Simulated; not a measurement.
## Ag3Au: the effect of functional

Ag3Au:

```
Au Ag
1.0
     4.11109    0.00000    0.00000
     0.00000    4.11109    0.00000
     0.00000    0.00000    4.11109
Au Ag
1 3
Direct
  0.00000 0.00000 0.00000
  0.50000 0.50000 0.00000
  0.00000 0.50000 0.50000
  0.50000 0.00000 0.50000
```

The cell comes from a database or a generator and needn't be the stable form of this composition.

Alike in all runs:

- Program: an electronic-structure code
- Task: band structure
- Potentials or basis: all-electron LAPW, scalar-relativistic
- Cutoff: 223 eV (chosen from the basis error)
- Basis error allowed: 0.002 eV/atom
- k mesh: 7 × 7 × 7
- Occupations: fermi-dirac, width 0.05 eV
- Spin: no spin polarisation

```tsv
functional	pressure (GPa)
PBEsol	-4.7
LDA	-9.2
r2SCAN	?
```

Task: What does the run with functional r2SCAN give?

Result: Pressure -0.2 GPa.

Cost: 3 timed runs behind this (inputs of 4 atoms) needed 21 to 26 s of wall time each, on 2 threads of Intel Xeon Platinum 8259CL (Skylake/Cascade Lake). The hosts were shared with other jobs. The program was a development build.
